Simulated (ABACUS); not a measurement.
Crystal: Ac.

```
Ac
1.0
     0.00000    2.65550    2.65550
     2.65550    0.00000    2.65550
     2.65550    2.65550    0.00000
Ac
1
Direct
  0.00000 0.00000 0.00000
```

| Property | Result |
| --- | --- |
| Program | ABACUS 3.10.1 |
| Task | single point |
| Functional | PBE |
| Potentials or basis | PseudoDojo NC SR 0.4.1 PBE standard, unnamed-code NC actinides |
| Cutoff | 857 eV |
| Density cutoff | 3429 eV |
| Basis | plane waves |
| k mesh | 9 × 9 × 9 |
| Occupations | fermi-dirac, width 0.05 eV |
| Spin | no spin polarisation |

On this cell: pressure 6.3 GPa; band gap on the k mesh none (metal or under the smearing width).

The same run follows on a disturbed copy (cell strained at random at fixed volume):

```xyz
1
Lattice="-0.0461 2.6644 2.7822 2.5196 -0.0012 2.7374 2.5368 2.6368 -0.0184" Properties=species:S:1:pos:R:3 pbc="T T T"
Ac    0.0047   -0.0458   -0.0146
```

What changes?

The energy (extrapolated to zero smearing) moves by +16.6 meV/atom; pressure 6.4 GPa; band gap on the k mesh none (metal or under the smearing width).

Stress tensor (GPa, compression positive):
```
 7.63  0.39  0.72
 0.39  6.56 -0.29
 0.72 -0.29  4.92
```

Caveats: spin-orbit coupling is left out, which moves the levels of the heavy elements.

Of two timed runs behind this (PBE single point), the shorter took 3.7 s of wall time and the longer 34 s, on 4 MPI ranks of Intel Xeon 6975P-C (Granite Rapids). Launch command: `OMP_NUM_THREADS=1 mpirun -np 4 abacus > log`. The hosts were shared, so the times are rough.
